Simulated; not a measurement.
input.yaml for BaCu2As2

```yaml
crystal:
  lattice:
    - [-2.1165927426, 2.1165927426, 5.83341381]
    - [2.1165927426, -2.1165927426, 5.83341381]
    - [2.1165927426, 2.1165927426, -5.83341381]
  atoms:
    - { symbol: Ba, position: [0.0, 0.0, 0.0] }
    - { symbol: Cu, position: [0.25, 0.75, 0.5] }
    - { symbol: Cu, position: [0.75, 0.25, 0.5] }
    - { symbol: As, position: [0.6431398, 0.6431398, 0.0] }
    - { symbol: As, position: [0.3568602, 0.3568602, 0.0] }
basis:
  ecutwfc: "15 Ry"
kpoints:
  mp_grid: { grid: [6, 6, 6] }
hamiltonian:
  xc: pbe
scf:
  occupations: { method: gaussian, width: 0.1 }
  algorithm: direct_min
  max_iter: 97
output:
  forces: true
  stress: true
  eigenvalues: true
```

Command:

```bash
dft run input.yaml --threads 1 --pin off --max-ram 1331MiB --backend cpu --events-out ev --progress --plain --runs-dir out
```

From the log (HF is the Harris–Foulkes energy, dr2 the density residual in eV):

```text
Warning: basis.ecutwfc = 204.0853 eV is below the records' recommended 420 eV, and the density's cutoff is lower with it unless basis.ecutrho_ratio is high enough to keep the records' density cutoff: compare with a run at a higher cutoff
basis.fft_grid_basis auto: the FFT boxes are laid along the combinations [[1, 0, 1], [0, 1, 1], [0, 0, 1]] of the cell's own vectors, 4.233, 4.233 and 6.557 Å long. The dense box has 20×20×32 points. Along the cell's own vectors, as sized, it would have 32×32×32, 2.56 times as many. Of the 16 symmetry operations that the crystal satisfies within crystal.symmetry.tolerance (time reversal apart …
Pseudopotential: Ba, paw, valence charge 10, recommended cutoff 420 eV (normal)
Pseudopotential: Cu, paw, valence charge 19, recommended cutoff 420 eV (normal)
Pseudopotential: As, paw, valence charge 15, recommended cutoff 420 eV (normal)
Crystal: 5 atoms, lattice volume = 104.534 Å³
Basis set: ecut = 204.0853 eV, 681 PW (Γ), FFT grids on a1+a3, a2+a3, a3, exchange–correlation on 40×40×64 points (8 copies of the dense FFT grid, shifted against one another)
Bands: 47, of which v1, the nominal top of the filled ones, is band 39 counted from 1 (38 counted from 0)
Symmetry: 16 space group operations
Space group: I4/mmm (ITA 139), of the structure as read, at distance tolerance 4.7e-5 Å
k-points: 30 of 216
Initial density: superposition of atomic densities, corrected by the library's trained network
SCF iter   1: HF=-28886.147682 eV  Δρ=1.06e-1  dr2=5.27e0
SCF iter   2: HF=-28884.579246 eV  Δρ=1.43e-1  dr2=1.13e1
SCF iter   3: HF=-28879.900432 eV  Δρ=7.97e-3  dr2=2.68e-1
SCF iter   4: HF=-28879.822343 eV  Δρ=8.93e-4  dr2=2.39e-3
SCF iter   5: HF=-28879.821532 eV  Δρ=3.45e-5  dr2=1.45e-6
SCF iter   6: HF=-28879.821533 eV  Δρ=8.59e-6  dr2=9.73e-8
SCF iter   7: F=-28879.821533 eV  HF=-28879.821533 eV  Δρ=1.62e-6  dr2=4.26e-9
SCF 1 converged in 7 iterations: F = -28879.821533 eV  dr2 = 4.26e-9
  Residual-converged pass: ⟨swp⟩=2.0  max |occ|·‖R‖ = 6.3e-6 eV (tolerance 6.7e-6 eV) dr2=4.35e-9  dr2_onsite=4.15e-10  max |Δocc| = 5.8e-9
SCF converged after 7 iterations
Stability not checked: this state was not tested for a lower state beside it, because a direct minimisation reached the state, and no test of it is asked (direct_minimisation; see scf.lower_state_search)
Free energy (F): -28879.821533 eV
E sigma→0 (E₀):  -28879.816747 eV
Entropy (-TS):   -0.009573 eV (-1.915 meV/atom)
Fermi energy:    11.306015 eV
--- Forces (eV/Å), atoms counted from 1 ---
  atom   1  Ba     0.00000000    -0.00000000    -0.00000000
  atom   2  Cu     0.00000000     0.00000000     0.00000000
  atom   3  Cu     0.00000000     0.00000000     0.00000000
  atom   4  As     0.00000000    -0.00000000    -0.88100427
  atom   5  As     0.00000000     0.00000000     0.88100427
--- Stress (GPa, compression-positive) ---
        5.553689       0.000000       0.000000
        0.000000       5.553689       0.000000
        0.000000       0.000000       1.827634
  P = ⅓ Tr σ = 4.3117 GPa (43.117 kbar)
```

The inputs are trials, many of them unsound on purpose. Their numbers show the effect of the settings and aren't properties of the material.

Of two timed runs behind this (PBE single point; inputs of 5 atoms), the shorter needed 16 s of wall time and the longer 26 s, on one thread (processor not recorded). The program was a development build.
